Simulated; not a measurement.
MgCd: course of a relaxation

All numbers below come from DFT PBEsol, scalar-relativistic, plane waves, PAW. Run with 420 eV cutoff, 15×15×10 k-mesh, Gaussian smearing of 0.10 eV, no spin polarisation.

What was changed in AlAg: Ag → Cd, Al → Mg on all its sites, cell and atoms relaxed.

Input:

```yaml
crystal:
  lattice:
    - [3.0655123464, 0.0, 0.0]
    - [-1.5327561732, 2.6548115676, 0.0]
    - [0.0, 0.0, 4.5776672948]
  atoms:
    - { symbol: Mg, position: [0.0, 0.0, 0.5] }
    - { symbol: Cd, position: [0.6666666667, 0.3333333333, 0.0] }
basis:
  ecutwfc: 420
kpoints:
  mp_grid: { grid: [15, 15, 10] }
hamiltonian:
  xc: pbesol
scf:
  occupations: { method: gaussian, width: 0.1 }
output:
  forces: true
  stress: true
  eigenvalues: true
relax:
  adjacent_minimum: "off"
  f_tol: 0.01
  max_steps: 60
  cell: { stress_tol: 0.1 }
```

F is the free energy. Steps run on the plane waves of an earlier cell, but the last one, and at times one on the way, on a freshly chosen basis, so a repeated geometry can differ a little in energy.

Steps:

```tsv
step	F − F(1) (eV)	largest force component (eV/Å)	V (Å³/atom)	P (GPa)
1	0.0000	0.000	18.627	7.94
2	-0.1050	0.000	21.376	-0.68
3	-0.1066	0.000	21.121	-0.14
4	-0.1067	0.000	21.047	0.02
5	-0.1073	0.000	21.047	0.01
```

Relaxed structure:

```
CELL_PARAMETERS angstrom
3.19016 0.00000 0.00000
-1.59508 2.76276 0.00000
0.00000 0.00000 4.77611
ATOMIC_POSITIONS crystal
Mg 0.00000 0.00000 0.50000
Cd 0.66667 0.33333 0.00000
```

It takes space group P-6m2 (No. 187, hexagonal). The conventional cell has a = 3.190 Å, b = 3.190 Å, c = 4.776 Å, α = 90.00°, β = 90.00°, γ = 120.00°. Around Mg (site symmetry -6m2) lie 6 Cd at 3.02 Å and 6 Mg at 3.19 Å. Around Cd (site symmetry -6m2) lie 6 Mg at 3.02 Å and 6 Cd at 3.19 Å.

The run converged. The run took of the order of 40 core-seconds.